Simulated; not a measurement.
## TaC: the effect of target pressure

The system is TaC.

```xyz
2
Lattice="0.0000 2.2230 2.2230 2.2230 0.0000 2.2230 2.2230 2.2230 0.0000" Properties=species:S:1:pos:R:3 pbc="T T T"
Ta    0.0000    0.0000    0.0000
C     2.2230    2.2230    2.2230
```

Alike in all runs:

```yaml
Program: an electronic-structure code
Task: relaxation of cell and atoms
Functional: PBEsol
Potentials_or_basis: all-electron LAPW, scalar-relativistic
Basis_error_allowed: 0.001 eV/atom
k_mesh: 10 × 10 × 10
Occupations: fermi-dirac, width 0.05 eV
Spin: no spin polarisation
```


**Question.** One run gave: relaxed volume 10.37 Å³/atom. Which target pressure did it use?
A. 20 GPa
B. 0 GPa
C. 10 GPa
D. 5 GPa
E. 30 GPa

**Answer.** A.

| target pressure | relaxed volume (Å³/atom) |
| --- | --- |
| 0 GPa | 10.93 |
| 5 GPa | 10.78 |
| 10 GPa | 10.63 |
| 20 GPa | 10.37 |
| 30 GPa | 10.14 |

Cost: 5 timed runs behind this (PBEsol cell relaxation; inputs of 2 atoms) needed 46 to 68 s of wall time each (median 57 s), on one thread of Arm Neoverse N1. The hosts were shared with other jobs. The program was a development build.
